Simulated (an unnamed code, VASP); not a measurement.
**AlGa3N4 in VASP and in the unnamed code**

```
CELL_PARAMETERS angstrom
4.42702 0.00000 0.00000
0.00000 4.42702 0.00000
0.00000 0.00000 4.42702
ATOMIC_POSITIONS crystal
Al 0.00000 0.00000 0.00000
Ga 0.50000 0.50000 0.00000
Ga 0.50000 0.00000 0.50000
Ga 0.00000 0.50000 0.50000
N 0.75481 0.75481 0.24519
N 0.75481 0.24519 0.75481
N 0.24519 0.75481 0.75481
N 0.24519 0.24519 0.24519
```

Alike in both runs: task relaxation of cell and atoms; functional LDA; k mesh 6 × 6 × 6; no spin polarisation.

```csv
,VASP,unnamed code
version,VASP 6.6.1,unnamed code
potentials or method,"VASP PAW LDA potentials, release 64 (Al, Ga_d, N)","scalar-relativistic, plane waves, PAW"
plane-wave cutoff (eV),600,420
occupations,"gaussian, width 0.01 eV",fixed
valence electrons in the cell,62,62
```

```tsv
	VASP	unnamed code	unnamed code less VASP
gap on the k mesh at the Fermi level, each at its own relaxed structure (eV)	2.54	2.56	+0.016
relaxed volume (Å³/atom)	10.89	10.85	-0.047
relaxed cell length with the largest relative difference (Å)	4.433	4.427	-0.0063
```
